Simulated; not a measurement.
# HCl: a vibration from a frozen displacement

Computed with DFT PBEsol, scalar-relativistic, plane waves, PAW. The runs took a 420 eV cutoff, a Γ-centred 16×16×16 mesh and Gaussian smearing (0.15 eV). No spin polarisation. Energies are free energies at this smearing, counted from the undisturbed cell; pressure is positive in compression.

The starting cell (as given, not relaxed at this level; it stands at -10.3 GPa, and it needn't be the usual structure):

```
H Cl
1.0
     0.00000    2.73750    2.73750
     2.73750    0.00000    2.73750
     2.73750    2.73750    0.00000
H Cl
1 1
Direct
  0.00000 0.00000 0.00000
  0.50000 0.50000 0.50000
```

Every Cl atom is moved by x along the Cartesian unit vector (0.577, 0.577, 0.577); the cell and all other atoms stay fixed. The cell's volume is 41.03 Å³; the moved atoms weigh 35.450 u together and the others 1.008 u. Some rows repeat others by symmetry and weren't run.

```
  x (Å)  ΔE (meV/cell) total force on the moved atoms along the move (eV/Å) pressure (GPa)
-0.5000        -376.20                                               -1.2178        -10.6885
-0.4375        -301.55                                               -1.1664        -10.6143
-0.3750        -231.01                                               -1.0858        -10.5420
-0.3125        -166.46                                               -0.9745        -10.4749
-0.2500        -109.87                                               -0.8307        -10.4163
-0.1875         -63.29                                               -0.6547        -10.3702
-0.1250         -28.60                                               -0.4517        -10.3384
-0.0625          -7.22                                               -0.2302        -10.3204
 0.0000           0.00                                                0.0000        -10.3146
 0.0625          -7.22                                                0.2302        -10.3204
 0.1250         -28.60                                                0.4517        -10.3384
 0.1875         -63.29                                                0.6547        -10.3702
 0.2500        -109.87                                                0.8307        -10.4163
 0.3125        -166.46                                                0.9745        -10.4749
 0.3750        -231.01                                                1.0858        -10.5420
 0.4375        -301.55                                                1.1664        -10.6143
 0.5000        -376.20                                                1.2178        -10.6885
```

What frequency belongs to this motion?

The force constant is k = −dF/dx = -3.683 eV/Å², from the parabola through x = -0.0625, 0 and 0.0625. In every cell the moved atoms swing against the rest, so the mass is μ = m₁m₂/(m₁ + m₂) = 0.980 u, and ν̃ = 521.5 cm⁻¹ × √(|k|/μ) = 1011i cm⁻¹, at this cell's pressure of -10.3 GPa. To first order in x, and within 1 %, the force on every atom lies along the move and, within each of the two groups, in proportion to the atom's mass, so this is itself a mode at the zone centre of this cell, taken without macroscopic field (the transverse frequency in a polar insulator).

Where does the displacement stop?

Not within the scan: the energy still falls at its end, so along this line the minimum lies further out.

The gap closes along the scan, which can put kinks into the curve.

Cost: 9 of the runs behind this (PBEsol single point; inputs of 2 atoms) needed 2.8 to 20 s of wall time each (median 14 s), on one thread of Arm Neoverse V1. Launch command: `dft run input.yaml --threads 1 --pin off --max-ram 2560MiB --backend cpu --events-out ev --progress --plain --runs-dir out`. The hosts were shared, so the times are rough. The program was a development build.
